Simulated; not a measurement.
**TaGa$_{3}$ (I4/mmm) under several functionals**

Plane-wave DFT with scalar-relativistic PAW potentials. The same structure was relaxed (cell and atoms, symmetry kept) in separate runs at each level. No spin polarisation.

| level | cutoff (eV) | k mesh | V (Å³/atom) | a (Å) | c (Å) | B0 (GPa) |
| --- | --- | --- | --- | --- | --- | --- |
| LDA | 420 | 16×16×16 | 14.962 | 3.738 | 8.566 | – |
| r2SCAN | 500 | 16×16×16 | 15.558 | 3.789 | 8.668 | – |
| PBE | 420 | 16×16×16 | 16.049 | 3.829 | 8.756 | – |

Question: Where does PBEsol (420 eV, k mesh 16×16×16) fall?

Answer: V (Å³/atom) 15.394, a (Å) 3.776, c (Å) 8.636, B0 (GPa) 141. Its volume is between those of LDA and r2SCAN. The usual order of volumes, LDA < PBEsol < PBE, holds here (14.962, 15.394, 16.049 Å³/atom). As a rule LDA overbinds; PBEsol, built on the gradient expansion of slowly varying densities, lies between LDA and PBE; PBE's stronger gradient term for exchange weakens bonds. r2SCAN lies 3.1 % under PBE in volume.

Spin–orbit coupling is left out, which can shift energies with elements as heavy as these.

Time and hardware: 11 of the runs behind this (inputs of 4 atoms) took 92 s to 7.8 min of wall time each (median 1.9 min), on one thread of Arm Neoverse V1 or Arm Neoverse V2 (where recorded). Some hosts were shared with other jobs. The program was a development build.
